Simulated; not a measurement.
# Ti: vibrations against volume

This session takes Ti and sets out to derive Grüneisen parameters.

Method: DFT LDA, scalar-relativistic, plane waves, PAW.

3 further runs of the same task are left out: 1 that didn't finish, 2 set aside as unsound or not needed.

## 1. The system as given

It takes space group P6_3/mmc (No. 194, hexagonal). Conventional cell: a = 2.865 Å, b = 2.865 Å, c = 4.546 Å, α = 90.00°, β = 90.00°, γ = 120.00°. Ti (site symmetry -6m2) has 12 Ti at 2.81 to 2.86 Å as nearest neighbours.

As a file:

```xyz
2
Lattice="2.8647 0.0000 0.0000 -1.4324 2.4809 0.0000 0.0000 0.0000 4.5460" Properties=species:S:1:pos:R:3 pbc="T T T"
Ti    0.0000    1.6540    1.1365
Ti    1.4324    0.8270    3.4095
```

It is the result of an earlier relaxation at this level (volume 16.15 Å³/atom; gap on the mesh: none (metal)).

## 2. Phonons at Γ, at rest

The input, input.yaml:

```yaml
crystal:
  lattice:
    - [2.8647332343, 0.0, 0.0]
    - [-1.4323666172, 2.4809317559, 0.0]
    - [0.0, 0.0, 4.5459911007]
  atoms:
    - { symbol: Ti, position: [0.3333333333, 0.6666666667, 0.25] }
    - { symbol: Ti, position: [0.6666666667, 0.3333333333, 0.75] }
basis:
  ecutwfc: 420
kpoints:
  mp_grid: { grid: [18, 18, 10] }
hamiltonian:
  xc: lda
scf:
  occupations: { method: fermi_dirac, width: 0.15 }
output:
  eigenvalues: true
phonons:
  method: dfpt
  eigenvectors: true
```

Started as:

```
$ dft run input.yaml --threads 1 --pin off --max-ram 3072MiB --backend cpu --events-out ev --progress --plain --runs-dir out
```

Standard output (excerpt; [...] marks lines left out):

```text
Warning: RAYON_NUM_THREADS=1 ignored (pool sized by the plan → 1); use --threads N
zone centre: on kpoints.mp_grid the ground state, and the responses unless they are solved on pairs of k-points, stand on 546 of the mesh's 3240 k-points, reduced under 4 symmetry operations, with k and −k counted as one. Each operation leaves every solved displacement unchanged or reverses it
[...]
Pseudopotentials: kind: paw
Pseudopotential: Ti, paw, valence charge 12, recommended cutoff 420 eV (normal), Ti.paw
Functional definition: SPW92
[...]
Crystal: 2 atoms, lattice volume = 32.309 Å³
Basis set: ecut = 420 eV, 615 PW (Γ), exchange–correlation on 40×40×64 points (8 copies of the dense FFT grid, shifted against one another)
Bands: 16, of which v1, the nominal top of the filled ones, is band 12 counted from 1 (11 counted from 0)
Symmetry: 24 space group operations
k-points: 546 of 3240 (irreducible under 4 space group operations, time reversal used)
[...]
SCF iter   1: F=—  HF=-4900.686693 eV  |F-HF|=—  |Δ(HF+E_count)|=         —  Δρ=5.76e-3  dr2=4.31e-3  ethr=1.77e-3  ⟨swp⟩=4.5  Hψ=80548  notcnv=0
[...]
SCF iter   7: F=-4900.685582 eV  HF=-4900.685582 eV  |F-HF|=9.09e-13  |Δ(HF+E_count)|=  5.91e-11  Δρ=6.24e-8  dr2=4.37e-13  ethr=1.00e-12  ⟨swp⟩=3.0  Hψ=43313  notcnv=0
[...]
SCF converged after 7 iterations
Free energy (F): -4900.685582 eV
[...]
E sigma→0 (E₀):  -4900.596046 eV
Entropy (-TS):   -0.179072 eV (-89.536 meV/atom)
Fermi energy:    14.189168 eV
[...]
--- Band table (eV; the first three rows and the last of 546) ---
  k-point 0: bands = ["-41.8750", "-41.6827", "-18.8724", "-18.0675", "-18.0675", "-17.9518", "-17.9396", "-17.9396", "7.9739", "11.3858", "15.0257", "15.0257", "15.1668", "15.3075", "15.5781", "15.5781", "15.9794", "15.9794", "17.6791", "17.6791"]
[...]
--- Phonons (Γ-DFPT): 2 representative perturbations + reference, on 546 of 3240 k-points (Σ response iterations 6) ---
  k mesh reduced under 4 symmetry operations, with k and −k counted as one. Each operation leaves every solved displacement unchanged or reverses it
  ASR residual: 1.540e-3 → 0.000e0 eV/Å²; symmetrization residual: 4.160e-10 eV/Å²
  ASR residual per site (eV/Å²): 1.54e-3 1.54e-3
  Γ frequencies (cm⁻¹): 0.00 0.00 0.00 96.36 96.36 217.56
  non-analytic LO–TO correction: not included (Born effective charges unavailable; polar crystals: no LO–TO splitting at Γ)
```

Run time: 84 s. Hardware: 1 thread of Intel Xeon Platinum 8259CL at 2.50GHz (Skylake/Cascade Lake), shared host; peak memory 1.3 GiB.

Optical levels at the zone centre, without the three acoustic modes (i: imaginary):

```tsv
cm⁻¹	THz	modes
96	2.89	2
218	6.52	1
```

Displacements in the lowest optical mode (96 cm⁻¹), eigenvector over the root of the mass, scaled so that the longest move is 1. It is one member of a degenerate level, so its direction within the level is arbitrary.

```tsv
atom	x	y	z
Ti1	0.00	-1.00	0.00
Ti2	0.00	1.00	0.00
```

Displacements in the highest mode (218 cm⁻¹), eigenvector over the root of the mass, scaled so that the longest move is 1.

```tsv
atom	x	y	z
Ti1	0.00	0.00	1.00
Ti2	0.00	0.00	-1.00
```

## 3. The cell at 0.98 of its volume

The input, input.yaml:

```yaml
crystal:
  lattice:
    - [2.8455062574, 0.0, 0.0]
    - [-1.4227531287, 2.4642807055, 0.0]
    - [0.0, 0.0, 4.515480174]
  atoms:
    - { symbol: Ti, position: [0.3333333333, 0.6666666667, 0.25] }
    - { symbol: Ti, position: [0.6666666667, 0.3333333333, 0.75] }
basis:
  ecutwfc: 420
kpoints:
  mp_grid: { grid: [18, 18, 10] }
hamiltonian:
  xc: lda
scf:
  occupations: { method: fermi_dirac, width: 0.15 }
output:
  forces: true
  stress: true
  eigenvalues: true
relax:
  adjacent_minimum: "off"
  f_tol: 0.001
  max_steps: 60
  cell: { stress_tol: 0.01, fix: [volume] }
```

Started as:

```
$ dft run input.yaml --threads 1 --pin off --max-ram 3072MiB --backend cpu --events-out ev --progress --plain --runs-dir out
```

Standard output (excerpt; [...] marks lines left out):

```text
Warning: RAYON_NUM_THREADS=1 ignored (pool sized by the plan → 1); use --threads N
[...]
[... 3 set-up lines as earlier in the session ...]
[...]
Crystal: 2 atoms, lattice volume = 31.663 Å³
Basis set: ecut = 420 eV, 615 PW (Γ)
Bands: 16, of which v1, the nominal top of the filled ones, is band 12 counted from 1 (11 counted from 0)
[... 1 set-up line as earlier in the session ...]
Space group: P63/mmc (ITA 194), of the structure as read, at distance tolerance 3.2e-5 Å
k-points: 222 of 3240
[...]
SCF iter   1: F=—  HF=-4900.681610 eV  |F-HF|=—  |Δ(HF+E_count)|=         —  Δρ=5.83e-3  dr2=4.35e-3  ethr=1.77e-3  ⟨swp⟩=4.5  Hψ=32825  notcnv=0
[...]
--- Stress (GPa, compression-positive) ---
        2.609401       0.000000       0.000000
       -0.000000       2.609401      -0.000000
        0.000000      -0.000000       2.610272
  P = ⅓ Tr σ = 2.6097 GPa (26.097 kbar)
--- Band table (eV; the first three rows and the last of 222) ---
  k-point 0: bands = ["-41.5053", "-41.2976", "-18.5302", "-17.6740", "-17.6740", "-17.5513", "-17.5391", "-17.5391", "8.2786", "11.6738", "15.3758", "15.3758", "15.5143", "15.7073", "15.9431", "15.9431", "16.3613", "16.3613", "18.1027", "18.1027"]
[...]
--- Relaxed structure (3 steps of the walk, 3 accepted, 1 SCFs on fresh bases) ---
  F+E_penalty+E_count = -4900.68039643 eV   max|allowed force component| = 3.793e-16 eV/Å   (the final SCF, on the basis selected at the relaxed cell)
  cell:  # Å, volume = 31.6631 Å³
    - [2.8446349415021888, 0.0, 0.0]
    - [-1.4223174707510944, 2.4635261238337556, 0.0]
    - [0.0, 0.0, 4.518246794115841]
  atoms:
    - { symbol: Ti, position: [0.3333333333333333, 0.6666666666666666, 0.25] }
    - { symbol: Ti, position: [0.6666666666666666, 0.3333333333333333, 0.7500000000000001] }
```

Wall time 33 s (1 thread of Intel Xeon Platinum 8259CL at 2.50GHz (Skylake/Cascade Lake), shared host); peak memory 0.47 GiB.

The steps of the relaxation:

```
step  energy from step 1 (eV/cell)  largest force component (eV/Å)  pressure (GPa)  volume (Å³)
   1                        0.0000                          0.0000            2.61        31.66
   2                        0.0000                          0.0000            2.61        31.66
   3                        0.0000                          0.0000            2.61        31.66
   4                        0.0000                          0.0000            2.61        31.66
```

Step 1 is the start. Step 4 repeats the geometry before it on a plane-wave basis chosen anew for that cell, so its energy need not be comparable with the rows above.

|  | before | after | change |
| --- | --- | --- | --- |
| a (Å) | 2.846 | 2.845 | 0.0 % |
| b (Å) | 2.846 | 2.845 | 0.0 % |
| c (Å) | 4.515 | 4.518 | +0.1 % |
| volume (Å³/atom) | 15.83 | 15.83 | 0.0 % |
| shortest distance (Å) | 2.792 | 2.793 | 0.0 % |
| space group (0.01 Å) | P6_3/mmc | P6_3/mmc | same |

Forces and stress were held to the start's 24 operations: a distortion of lower symmetry was not tested.

## 4. Phonons at Γ at 0.98 V

The input, input.yaml:

```yaml
crystal:
  lattice:
    - [2.8446349415, 0.0, 0.0]
    - [-1.4223174708, 2.4635261238, 0.0]
    - [0.0, 0.0, 4.5182467941]
  atoms:
    - { symbol: Ti, position: [0.3333333333, 0.6666666667, 0.25] }
    - { symbol: Ti, position: [0.6666666667, 0.3333333333, 0.75] }
basis:
  ecutwfc: 420
kpoints:
  mp_grid: { grid: [18, 18, 10] }
hamiltonian:
  xc: lda
scf:
  occupations: { method: fermi_dirac, width: 0.15 }
output:
  eigenvalues: true
phonons:
  method: dfpt
  eigenvectors: true
```

Started as:

```
$ dft run input.yaml --threads 1 --pin off --max-ram 3072MiB --backend cpu --events-out ev --progress --plain --runs-dir out
```

Standard output:

```text
Warning: RAYON_NUM_THREADS=1 ignored (pool sized by the plan → 1); use --threads N
zone centre: on kpoints.mp_grid the ground state, and the responses unless they are solved on pairs of k-points, stand on 546 of the mesh's 3240 k-points, reduced under 4 symmetry operations, with k and −k counted as one. Each operation leaves every solved displacement unchanged or reverses it
Engine: dft, x86_64-unknown-linux-gnu
[... 3 set-up lines as earlier in the session ...]
  exchange = slater_x
  correlation = pw_c
Crystal: 2 atoms, lattice volume = 31.663 Å³
Basis set: ecut = 420 eV, 615 PW (Γ), exchange–correlation on 40×40×64 points (8 copies of the dense FFT grid, shifted against one another)
Bands: 16, of which v1, the nominal top of the filled ones, is band 12 counted from 1 (11 counted from 0)
[... 1 set-up line as earlier in the session ...]
k-points: 546 of 3240 (irreducible under 4 space group operations, time reversal used)
Non-local potential: Ti, projectors of the file, l = 0: 3, l = 1: 2, l = 2: 3, l = 3: 1
PAW form: soft (Blöchl's): semilocal exchange-correlation on the pseudo side does not see the compensation charge
PAW frozen core: Ti, regenerated for the run's functional, and the local potential with it (the file was generated under x = pbe(κ = 0.804, μ = 0.2195149727645171), c = pbe(β = 0.06672455060314922))
PAW one-centre angular grid: Ti, 590 points (default); XC on 64 Gauss nodes
Initial density: superposition of atomic densities (neutral atoms: chi_scale 0, normalization atom), corrected by the library's trained network
Initial wavefunctions: pseudopotential atomic-orbital guess
Functional: x = slater, c = lda
SCF iter   1: F=—  HF=-4900.681586 eV  |F-HF|=—  |Δ(HF+E_count)|=         —  Δρ=5.82e-3  dr2=4.32e-3  ethr=1.77e-3  ⟨swp⟩=4.4  Hψ=80728  notcnv=0
automatic band count: the SCF goes on with 20 bands, as 16 were too few: the levels above may hold too much charge
preconditioner: auto → none  [metal: Δε(μ)=0.027 eV  Ē_g=4.513 eV  σ=0.150 eV  W_gap=0.05  n_scr=8 (ndim 8)  ℏωp=18.7 eV  f_vac=0.000  D(μ)=2.21/eV (n_scr^D=22)  sad-step TF]
SCF iter   2: F=—  HF=-4900.680460 eV  |F-HF|=—  |Δ(HF+E_count)|=   1.13e-3  Δρ=3.05e-3  dr2=1.17e-3  ethr=1.80e-5  ⟨swp⟩=1.0  Hψ=15288  notcnv=0
SCF iter   3: F=—  HF=-4900.680395 eV  |F-HF|=—  |Δ(HF+E_count)|=   6.53e-5  Δρ=2.65e-4  dr2=9.18e-6  ethr=4.86e-6  ⟨swp⟩=2.6  Hψ=15064  notcnv=0
SCF iter   4: F=—  HF=-4900.680397 eV  |F-HF|=—  |Δ(HF+E_count)|=   2.20e-6  Δρ=2.20e-5  dr2=1.14e-7  ethr=3.83e-8  ⟨swp⟩=2.6  Hψ=16661  notcnv=0
SCF iter   5: F=—  HF=-4900.680397 eV  |F-HF|=—  |Δ(HF+E_count)|=   2.74e-7  Δρ=2.74e-6  dr2=1.76e-9  ethr=4.77e-10  ⟨swp⟩=2.6  Hψ=15887  notcnv=0
SCF iter   6: F=—  HF=-4900.680397 eV  |F-HF|=—  |Δ(HF+E_count)|=  2.60e-10  Δρ=9.29e-7  dr2=1.81e-10  ethr=7.33e-12  ⟨swp⟩=2.2  Hψ=17571  notcnv=0
SCF iter   7: F=-4900.680397 eV  HF=-4900.680397 eV  |F-HF|=0.00e0  |Δ(HF+E_count)|=  8.37e-11  Δρ=8.74e-8  dr2=1.12e-12  ethr=1.00e-12  ⟨swp⟩=3.0  Hψ=41111  notcnv=0
SCF 1 converged in 7 iterations: F = -4900.680397 eV  dr2 = 1.12e-12
DFPT response loops at Γ: preconditioner auto → Kerker (q_TF=auto, 2.605 Å⁻¹) (partly filled bands, converged f_vac=0.000); β = 1.00, the filter's whole step (`scf.mixing.beta` (0.50) is not read by the response loops under this deck's `scf.mixing.preconditioner`; to damp them name `kerker` or `kerker_dos`, under which they read `scf.mixing.beta`, and type it under 1.00, their step now; both keys bind the ground state too); Broyden in place of MSR1
SCF converged after 7 iterations
Free energy (F): -4900.680397 eV
Harris-Foulkes:  -4900.680397 eV  (|F-HF|=0.00e0)
Internal energy: -4900.505537 eV  (E = F + TS)
E sigma→0 (E₀):  -4900.592967 eV
Entropy (-TS):   -0.174860 eV (-87.430 meV/atom)
Fermi energy:    14.528738 eV
--- Per-component energies (eV) ---
  E_band       = -278.107058
  E_kinetic    = 549.445787
  E_local      = -1531.638015  (includes V_loc(G=0)·N_el)
  E_nonlocal   = 24.721641
  E_hartree    = 634.526497
  E_xc         = -194.663331
  E_vxc        = -245.038213  (∫ρ·V_xc dr)
  E_paw        = -1998.790158  (= ΣΔE_a)
  E_vpaw       = -344.651483  (= ΣTr[D̂ρ^β])
  E_aug_tail   = 0.000214  (compensation charges beyond the density's cutoff)
  E_ewald      = -2384.760072
  E_core_change = 0.651901  (= ΣΔE_core)
  E_smearing   = -0.174860  (= −TS)
  E_closure    = 0.000000  (closes the sum)
  Σ components = -4900.680397   (vs F -4900.680397, Δ=0.00e0)
--- Band table (eV; the first three rows and the last of 546) ---
  k-point 0: bands = ["-41.5053", "-41.2976", "-18.5302", "-17.6740", "-17.6740", "-17.5513", "-17.5390", "-17.5390", "8.2786", "11.6738", "15.3758", "15.3758", "15.5143", "15.7073", "15.9431", "15.9431", "16.3613", "16.3613", "18.1027", "18.1027"]
  k-point 1: bands = ["-41.5003", "-41.3028", "-18.5074", "-17.6707", "-17.6707", "-17.5765", "-17.5424", "-17.5424", "8.3709", "11.6499", "15.3291", "15.3291", "15.4618", "15.5311", "15.8903", "15.8903", "16.4702", "16.4702", "18.1101", "18.1101"]
  k-point 2: bands = ["-41.4858", "-41.3178", "-18.4408", "-17.6612", "-17.6612", "-17.6493", "-17.5520", "-17.5520", "8.6413", "11.5478", "15.1308", "15.2448", "15.2448", "15.3136", "15.7531", "15.7531", "16.7347", "16.7347", "18.1107", "18.1107"]
  k-point 545: bands = ["-41.2900", "-41.2900", "-18.3173", "-18.3173", "-17.9389", "-17.9389", "-17.7053", "-17.7053", "12.4389", "12.4389", "13.9759", "13.9759", "14.5123", "14.5123", "16.2707", "16.2707", "18.3870", "18.3870", "19.9808", "19.9808"]
--- Phonons (Γ-DFPT): 2 representative perturbations + reference, on 546 of 3240 k-points (Σ response iterations 6) ---
  k mesh reduced under 4 symmetry operations, with k and −k counted as one. Each operation leaves every solved displacement unchanged or reverses it
  ASR residual: 1.468e-3 → 0.000e0 eV/Å²; symmetrization residual: 4.267e-10 eV/Å²
  ASR residual per site (eV/Å²): 1.47e-3 1.47e-3
  Γ frequencies (cm⁻¹): 0.00 0.00 0.00 93.50 93.50 229.52
  non-analytic LO–TO correction: not included (Born effective charges unavailable; polar crystals: no LO–TO splitting at Γ)
```

Wall time 85 s (1 thread of Intel Xeon Platinum 8259CL at 2.50GHz (Skylake/Cascade Lake), shared host); peak memory 1.3 GiB.

The optical modes at Γ, the three translations left out (i: imaginary):

```tsv
cm⁻¹	meV	modes
94	11.6	2
230	28.5	1
```

## 5. The cell at 1.02 of its volume

The input, input.yaml:

```yaml
crystal:
  lattice:
    - [2.8837055304, 0.0, 0.0]
    - [-1.4418527652, 2.4973622464, 0.0]
    - [0.0, 0.0, 4.5760978794]
  atoms:
    - { symbol: Ti, position: [0.3333333333, 0.6666666667, 0.25] }
    - { symbol: Ti, position: [0.6666666667, 0.3333333333, 0.75] }
basis:
  ecutwfc: 420
kpoints:
  mp_grid: { grid: [18, 18, 10] }
hamiltonian:
  xc: lda
scf:
  occupations: { method: fermi_dirac, width: 0.15 }
output:
  forces: true
  stress: true
  eigenvalues: true
relax:
  adjacent_minimum: "off"
  f_tol: 0.001
  max_steps: 60
  cell: { stress_tol: 0.01, fix: [volume] }
```

Started as:

```
$ dft run input.yaml --threads 1 --pin off --max-ram 3072MiB --backend cpu --events-out ev --progress --plain --runs-dir out
```

Standard output (excerpt; [...] marks lines left out):

```text
Warning: RAYON_NUM_THREADS=1 ignored (pool sized by the plan → 1); use --threads N
band count auto-derived: 17 (N_el = 24.0; filled up to band 12; 16 by the electrons, moments and atoms)
[...]
[... 3 set-up lines as earlier in the session ...]
[...]
Crystal: 2 atoms, lattice volume = 32.955 Å³
Basis set: ecut = 420 eV, 627 PW (Γ)
Bands: 17, of which v1, the nominal top of the filled ones, is band 12 counted from 1 (11 counted from 0)
[... 2 set-up lines as earlier in the session ...]
k-points: 222 of 3240
[...]
SCF iter   1: F=—  HF=-4900.681575 eV  |F-HF|=—  |Δ(HF+E_count)|=         —  Δρ=5.68e-3  dr2=4.24e-3  ethr=1.77e-3  ⟨swp⟩=4.1  Hψ=15758  notcnv=0
[...]
--- Stress (GPa, compression-positive) ---
       -2.380950       0.000000       0.000000
        0.000000      -2.380950       0.000000
        0.000000       0.000000      -2.381553
  P = ⅓ Tr σ = -2.3812 GPa (-23.812 kbar)
--- Band table (eV; the first three rows and the last of 222) ---
  k-point 0: bands = ["-42.2326", "-42.0543", "-19.2039", "-18.4466", "-18.4466", "-18.3377", "-18.3254", "-18.3254", "7.6831", "11.1086", "14.6880", "14.6880", "14.8303", "14.9234", "15.2259", "15.2259", "15.6120"]
[...]
--- Relaxed structure (3 steps of the walk, 3 accepted, 1 SCFs on fresh bases) ---
  F+E_penalty+E_count = -4900.68071144 eV   max|allowed force component| = 1.758e-16 eV/Å   (the final SCF, on the basis selected at the relaxed cell)
  cell:  # Å, volume = 32.9555 Å³
    - [2.884425674884376, 0.0, 0.0]
    - [-1.442212837442188, 2.4979859097779444, 0.0]
    - [0.0, 0.0, 4.573813167965655]
  atoms:
    - { symbol: Ti, position: [0.33333333333333326, 0.6666666666666665, 0.24999999999999997] }
    - { symbol: Ti, position: [0.6666666666666666, 0.33333333333333326, 0.7499999999999999] }
```

Run time: 29 s. Hardware: 1 thread of Intel Xeon Platinum 8259CL at 2.50GHz (Skylake/Cascade Lake), shared host; peak memory 0.46 GiB.

Relaxation path:

| step | E - E(step 1) (eV/cell) | largest force component (eV/Å) | pressure (GPa) | volume (Å³) |
| --- | --- | --- | --- | --- |
| 1 | 0.0000 | 0.0000 | -2.38 | 32.96 |
| 2 | 0.0000 | 0.0000 | -2.38 | 32.96 |
| 3 | 0.0000 | 0.0000 | -2.38 | 32.96 |
| 4 | 0.0000 | 0.0000 | -2.38 | 32.96 |

Step 1 is the start. Step 4 repeats the geometry before it on a plane-wave basis chosen anew for that cell, so its energy need not be comparable with the rows above.

|  | before | after | change |
| --- | --- | --- | --- |
| a (Å) | 2.884 | 2.884 | 0.0 % |
| b (Å) | 2.884 | 2.884 | 0.0 % |
| c (Å) | 4.576 | 4.574 | 0.0 % |
| volume (Å³/atom) | 16.48 | 16.48 | 0.0 % |
| shortest distance (Å) | 2.830 | 2.829 | 0.0 % |
| space group (0.01 Å) | P6_3/mmc | P6_3/mmc | same |

Forces and stress were held to the start's 24 operations: a distortion of lower symmetry was not tested.

## 6. Phonons at Γ at 1.02 V

The input, input.yaml:

```yaml
crystal:
  lattice:
    - [2.8844256749, 0.0, 0.0]
    - [-1.4422128374, 2.4979859098, 0.0]
    - [0.0, 0.0, 4.573813168]
  atoms:
    - { symbol: Ti, position: [0.3333333333, 0.6666666667, 0.25] }
    - { symbol: Ti, position: [0.6666666667, 0.3333333333, 0.75] }
basis:
  ecutwfc: 420
kpoints:
  mp_grid: { grid: [18, 18, 10] }
hamiltonian:
  xc: lda
scf:
  occupations: { method: fermi_dirac, width: 0.15 }
output:
  eigenvalues: true
phonons:
  method: dfpt
  eigenvectors: true
```

Started as:

```
$ dft run input.yaml --threads 1 --pin off --max-ram 3072MiB --backend cpu --events-out ev --progress --plain --runs-dir out
```

Standard output (excerpt; [...] marks lines left out):

```text
Warning: RAYON_NUM_THREADS=1 ignored (pool sized by the plan → 1); use --threads N
band count auto-derived: 17 (N_el = 24.0; filled up to band 12; 16 by the electrons, moments and atoms)
zone centre: on kpoints.mp_grid the ground state, and the responses unless they are solved on pairs of k-points, stand on 546 of the mesh's 3240 k-points, reduced under 4 symmetry operations, with k and −k counted as one. Each operation leaves every solved displacement unchanged or reverses it
[...]
[... 3 set-up lines as earlier in the session ...]
[...]
Crystal: 2 atoms, lattice volume = 32.955 Å³
Basis set: ecut = 420 eV, 627 PW (Γ), exchange–correlation on 40×40×64 points (8 copies of the dense FFT grid, shifted against one another)
Bands: 17, of which v1, the nominal top of the filled ones, is band 12 counted from 1 (11 counted from 0)
[...]
SCF converged after 7 iterations
Free energy (F): -4900.680712 eV
[...]
E sigma→0 (E₀):  -4900.589000 eV
Entropy (-TS):   -0.183425 eV (-91.712 meV/atom)
Fermi energy:    13.862085 eV
[...]
--- Band table (eV; the first three rows and the last of 546) ---
  k-point 0: bands = ["-42.2326", "-42.0543", "-19.2039", "-18.4466", "-18.4466", "-18.3377", "-18.3254", "-18.3254", "7.6831", "11.1086", "14.6880", "14.6880", "14.8303", "14.9234", "15.2259", "15.2259", "15.6120"]
[...]
--- Phonons (Γ-DFPT): 2 representative perturbations + reference, on 546 of 3240 k-points (Σ response iterations 6) ---
  k mesh reduced under 4 symmetry operations, with k and −k counted as one. Each operation leaves every solved displacement unchanged or reverses it
  ASR residual: 1.512e-3 → 0.000e0 eV/Å²; symmetrization residual: 4.100e-10 eV/Å²
  ASR residual per site (eV/Å²): 1.51e-3 1.51e-3
  Γ frequencies (cm⁻¹): 0.00 0.00 0.00 98.60 98.60 205.69
  non-analytic LO–TO correction: not included (Born effective charges unavailable; polar crystals: no LO–TO splitting at Γ)
```

Run time: 75 s. Hardware: 1 thread of Intel Xeon Platinum 8259CL at 2.50GHz (Skylake/Cascade Lake), shared host; peak memory 1.3 GiB.

The optical modes at Γ, the three translations left out (i: imaginary):

```tsv
cm⁻¹	meV	modes
99	12.2	2
206	25.5	1
```

## 7. How the modes move with volume

γ = −d ln ν / d ln V from the cells at 0.98 and 1.02 of the volume, modes matched by rank (crossings can mismatch them); frequencies in cm⁻¹:

```tsv
0.98 V	V	1.02 V	γ
94	96	99	-1.33
230	218	206	2.74
```

The strained cells stand under 2.61 and -2.38 GPa, so B = −dP/d ln V ≈ 125 GPa.

## 8. Summary of results

| quantity | value |
| --- | --- |
| optical modes at Γ | 96 to 218 cm⁻¹ |
| optical modes at Γ at 0.98 V | 94 to 230 cm⁻¹ |
| optical modes at Γ at 1.02 V | 99 to 206 cm⁻¹ |
| bulk modulus from the two pressures | 125 GPa |
| mode Grüneisen parameters | -1.33 to 2.74, mean 0.03 |

What this shows: No zone-centre mode is imaginary. That tests stability at Γ alone. 2 of 3 modes soften on compression (γ down to -1.33); such modes work against thermal expansion. For a metal these values are sensitive to the k mesh.
